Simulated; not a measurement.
All numbers below come from DFT PBE, scalar-relativistic, plane waves, PAW.

Cutoff 420 eV; k points 12×12×8 on the computed 6-atom cell (Γ-centred); Gaussian smearing, width 0.10 eV; no spin polarisation.

```
Al Ni
1.0
     4.01819    0.00000    0.00000
    -2.00910    3.47986    0.00000
     0.00000    0.00000    4.66454
Al Ni
2 4
Cartesian
  0.0000 2.3199 0.8933
  2.0091 1.1600 3.7713
  0.0000 2.3199 3.2943
  2.0091 1.1600 1.3703
  0.0000 0.0000 2.3323
  0.0000 0.0000 0.0000
```

(1) Is this geometry at equilibrium? Which atom feels the largest force?

(2) Give all forces and the stress.

Answers

(1) It isn't. Atom 4 (Ni) feels (0.00, 0.00, 1.05) eV/Å, 1.049 eV/Å in size, and symmetry-related atoms feel the same size.

(2)
```
atom Fx Fy Fz
 Al1  0.000  0.000   0.840
 Al2  0.000  0.000  -0.840
 Ni3  0.000  0.000  -1.049
 Ni4  0.000  0.000   1.049
 Ni5  0.000  0.000   0.000
 Ni6  0.000  0.000   0.000
```
Stress (GPa, compression positive):
```
 6.51  0.00  0.00
 0.00  6.51  0.00
 0.00  0.00 30.74
```

Time and hardware: the PBE single point behind this (6 atoms in its input) needed 14 s of wall time on one thread (processor not recorded). Command: `dft run input.yaml --threads 1 --pin off --max-ram 2560MiB --backend cpu --events-out ev --progress --plain --runs-dir out`. The program was a development build.
